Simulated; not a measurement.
## HgO: relax at fixed volume, rPW86-PBE + rVV10 (computed with an electronic-structure code, plane waves, PAW)

```cif
data_structure
_symmetry_space_group_name_H-M 'P3_121'
_symmetry_Int_Tables_number 152
_cell_length_a 3.6229
_cell_length_b 3.6229
_cell_length_c 8.8566
_cell_angle_alpha 90.000
_cell_angle_beta 90.000
_cell_angle_gamma 120.000
_cell_volume 100.67
loop_
_atom_site_label
_atom_site_type_symbol
_atom_site_symmetry_multiplicity
_atom_site_Wyckoff_symbol
_atom_site_fract_x
_atom_site_fract_y
_atom_site_fract_z
_atom_site_occupancy
Hg1 Hg 3 b 0.25265 0.25265 0.50000 1
O1 O 3 a 0.52769 0.52769 0.00000 1
```

Command:

```bash
dft run input.yaml --threads 4 --pin off --max-ram 8192MiB --backend cpu --events-out ev --progress --plain --runs-dir out
```

The input:

```yaml
crystal:
  lattice:
    - [3.6229310419, 0.0, 0.0]
    - [-1.8114655209, 3.1375503184, 0.0]
    - [0.0, 0.0, 8.8566436243]
  atoms:
    - { symbol: Hg, position: [0.2526464032, 0.2526464032, 0.5] }
    - { symbol: Hg, position: [0.0, 0.7473535968, 0.1666666667] }
    - { symbol: Hg, position: [0.7473535968, 0.0, 0.8333333333] }
    - { symbol: O, position: [0.5276907426, 0.5276907426, 0.0] }
    - { symbol: O, position: [0.0, 0.4723092574, 0.6666666667] }
    - { symbol: O, position: [0.4723092574, 0.0, 0.3333333333] }
basis:
  ecutwfc: 420
  ecutrho_ratio: 4
kpoints:
  mp_grid: { grid: [8, 8, 4] }
hamiltonian:
  xc: { exchange: rpw86, correlation: pbe }
  dispersion: rvv10
scf:
  occupations: { method: gaussian, width: 0.05 }
output:
  forces: true
  stress: true
  eigenvalues: true
relax:
  f_tol: 0.01
  max_steps: 40
  cell: { stress_tol: 0.1, fix: [volume] }
```

Output (shortened):

```
Engine: dft, aarch64-unknown-linux-gnu
Crystal: 6 atoms, lattice volume = 100.675 Å³
Basis set: ecut = 420 eV, 1937 PW (Γ), exchange–correlation on 50×50×120 points (8 copies of the dense FFT grid, shifted against one another)
Bands: 47, of which v1, the nominal top of the filled ones, is band 39 counted from 1 (38 counted from 0)
Symmetry: 6 space group operations
Space group: P3121 (ITA 152), of the structure as read, at distance tolerance 4.7e-5 Å
k-points: 35 of 256 (time reversal used)
rVV10 density: all electrons in the spheres
Initial wavefunctions: pseudopotential atomic-orbital guess
Functional: x = rpw86, c = pbe(β = 0.06672455060314922) + rvv10(b = 6.3, C = 0.0093)
SCF iter   1: F=—  HF=-43372.047446 eV  |F-HF|=—  |Δ(HF+E_count)|=         —  Δρ=1.42e-2  dr2=1.76e-1  ethr=1.77e-3  ⟨swp⟩=6.1  Hψ=5879  notcnv=0  defer=4
[…]
Fermi energy:    10.585475 eV
--- Forces (eV/Å), atoms counted from 1 ---
  atom   1  Hg    -0.00097976    -0.00169699     0.00000000
  atom   2  Hg    -0.00097976     0.00169699    -0.00000000
  atom   3  Hg     0.00195952    -0.00000000    -0.00000000
  atom   4  O      0.00061402     0.00106351    -0.00000000
  atom   5  O      0.00061402    -0.00106351     0.00000000
  atom   6  O     -0.00122803     0.00000000     0.00000000
--- Stress (GPa, compression-positive) ---
        0.699201      -0.000000       0.000000
       -0.000000       0.699201      -0.000000
        0.000000      -0.000000       0.678140
  P = ⅓ Tr σ = 0.6922 GPa (6.922 kbar)
--- Relaxed structure (3 steps of the walk, 3 accepted, 1 SCFs on fresh bases) ---
  F+E_penalty+E_count = -43372.00690492 eV   max|allowed force component| = 1.960e-3 eV/Å   (the final SCF, on the basis selected at the relaxed cell)
  cell:  # Å, volume = 100.6746 Å³
    - [3.627348173990233, -2.8902725189150978e-11, 1.6326774833701017e-19]
    - [-1.813674086970086, 3.141375667061089, -8.163387416963457e-20]
    - [3.9912552727328276e-19, -6.368546500233145e-30, 8.83508674929189]
  atoms:
    - { symbol: Hg, position: [0.2513167924712406, 0.2513167924712406, 0.49999999999999994] }
    - { symbol: Hg, position: [5.54928125116144e-17, 0.7486832075287593, 0.16666666666666663] }
    - { symbol: Hg, position: [0.7486832075287594, 2.2042921413866973e-20, 0.8333333333333333] }
    - { symbol: O, position: [0.5295525163203798, 0.5295525163203797, -1.4092134295305145e-20] }
    - { symbol: O, position: [-2.7828930494202624e-17, 0.47044748367962014, 0.6666666666666666] }
    - { symbol: O, position: [0.47044748367962014, 7.248027138068387e-20, 0.3333333333333333] }
```

In short: gap on the mesh 1.09 eV; pressure 0.7 GPa; final cell a = 3.627 Å, b = 3.627 Å, c = 8.835 Å, α = 90.00°, β = 90.00°, γ = 120.00°; this cell is a step in a search for zero pressure at this level, not its equilibrium.

Time: 18 s on 4 threads of Arm Neoverse V1, on a shared host, peak memory 0.48 GiB.

Caveats: spin–orbit coupling is left out; the cell typed comes from this study's own search for zero pressure; the structure was taken from the Materials Project database, whose cells are computed, and wasn't matched to a measured crystal.
